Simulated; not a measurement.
# Ga: changes ranked by their effect on the pressure

```yaml
crystal:
  lattice:
    - [1.38300, -4.02650, 0.00000]
    - [1.38300, 4.02650, 0.00000]
    - [-0.11745, 0.00000, 3.32993]
  atoms:
    - { symbol: Ga, position: [0.86900, 0.13100, 0.25000] }
    - { symbol: Ga, position: [0.13100, 0.86900, 0.75000] }
```

Atoms are numbered in the order listed.

The conventional cell has a = 2.766 Å, b = 8.053 Å, c = 3.332 Å, α = 90.00°, β = 92.02°, γ = 90.00°. Around Ga (atom 1) lie 8 Ga at 2.69 to 2.92 Å.

The structure is an experimental refinement, used without relaxation.

Level of theory: DFT, PBE, all-electron LAPW, scalar-relativistic.

Numerical set-up: a Γ-centred 14×14×11 k mesh, Fermi–Dirac smearing of 0.05 eV, basis error target 0.5 meV/atom, no spin polarisation.

In this reference run the pressure is 1.8 GPa (positive in compression). Each change below is made alone, on the same k mesh, with fractional coordinates held unless an atom is moved; x, y and z are the Cartesian axes.

(1) Order the changes by the shift of the pressure, most negative first.
A. z strained by -1.5 % at fixed volume
B. functional r2scan
C. volume scaled by 1.02
D. functional lda
E. volume scaled by 0.98
F. functional pbesol

Answers

(1) D (-5.6 GPa), F (-3.6 GPa), B (-3.1 GPa), C (-1.1 GPa), A (0.0 GPa), E (+1.2 GPa).

Cost: 7 timed runs behind this (inputs of 2 atoms) took 2.5 to 2.9 min of wall time each (median 2.6 min), on one thread of Arm Neoverse V1 (where recorded). Some hosts were shared with other jobs. The program was a development build.
